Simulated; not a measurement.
## HfPbO3: the effect of Hubbard term

The system is HfPbO3.

```
CELL_PARAMETERS angstrom
4.15548 0.00000 0.00000
0.00000 4.15548 0.00000
0.00000 0.00000 4.15548
ATOMIC_POSITIONS crystal
Pb 0.00000 0.00000 0.00000
Hf 0.50000 0.50000 0.50000
O 0.50000 0.50000 0.00000
O 0.50000 0.00000 0.50000
O 0.00000 0.50000 0.50000
```

The cell comes from a database or a generator and needn't be the stable form of this composition.

Alike in all runs:

```yaml
Program: an electronic-structure code
Task: projected density of states
Functional: PBEsol
Potentials_or_basis: built-in PAW
Cutoff: "420 eV (not typed: the program's choice for these potentials)"
k_mesh: 7 × 7 × 7
Occupations: fermi-dirac, width 0.05 eV
Spin: no spin polarisation
Hubbard_projectors: ortho-atomic (the default)
Double_counting: fll (the default)
```

One run gave: gap on the mesh 2.57 eV; pressure -2.7 GPa. Which Hubbard term did it use?
A. Hf d U = 3 eV
B. Hf d U = 5 eV
C. Hf d U = 4 eV
D. none
E. Hf d U = 8 eV

A.

| Hubbard term | gap on the mesh (eV) | pressure (GPa) |
| --- | --- | --- |
| none | 2.62 | -4.4 |
| Hf d U = 1 eV | 2.60 | -3.9 |
| Hf d U = 2 eV | 2.59 | -3.3 |
| Hf d U = 3 eV | 2.57 | -2.7 |
| Hf d U = 4 eV | 2.56 | -2.0 |
| Hf d U = 5 eV | 2.54 | -1.3 |
| Hf d U = 6 eV | 2.53 | -0.6 |
| Hf d U = 8 eV | 2.50 | 1.0 |

Caveats: odd divisions of the mesh miss points on the zone boundary, where band edges often lie, so the gap on the mesh can be too wide; spin-orbit coupling is left out, which as a rule narrows the gap of such compounds by several tenths of an eV; the PAW data sets come from PBE, with cores solved anew for the run's functional, which leaves a small shift of forces and pressure.

A k mesh can miss the band edges.

A gap of «none» marks a metal or a gap under the smearing width.

Timing: 8 timed runs behind this (inputs of 5 atoms) needed 5.6 to 7.6 s of wall time each (median 7.3 s), on 2 threads of Arm Neoverse V2. Launch command: `dft run input.yaml --threads 2 --pin off --max-ram 5632MiB --backend cpu --events-out ev --progress --plain --runs-dir out`. The hosts were shared, and the program was a development build.
